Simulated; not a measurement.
**C: the effect of functional**

C, a slab with vacuum:

```
C
1.0
     2.48855    0.00000    0.00000
    -1.24427    2.15515    0.00000
     0.00000    0.00000   24.45155
C
4
Direct
  0.66667 0.33333 0.57048
  0.33333 0.66667 0.42952
  0.00000 0.00000 0.42953
  0.00000 0.00000 0.57047
```

The cell isn't the ideal one: volume scaled by 1.04.

Alike in all runs:

| Item | Value |
| --- | --- |
| Program | unnamed code |
| Task | single point |
| Potentials or basis | all-electron LAPW, scalar-relativistic |
| Basis error allowed | 0.002 eV/atom |
| k mesh | 12 × 12 × 2 |
| Occupations | fermi-dirac, width 0.05 eV |
| Spin | no spin polarisation |

```tsv
functional	cutoff	largest force (eV/Å)
LDA	474 eV (chosen from the basis error)	0.03
PBEsol	471 eV (chosen from the basis error)	?
r2SCAN	470 eV (chosen from the basis error)	0.01
```

Task: What does the run with functional PBEsol give?

Result: Largest force 0.02 eV/Å.

Time and hardware: 3 timed runs behind this (inputs of 4 atoms) needed 19 to 26 s of wall time each, on 2 threads of Intel Xeon Platinum 8375C (Ice Lake). The hosts were shared, so the times are rough. The program was a development build.
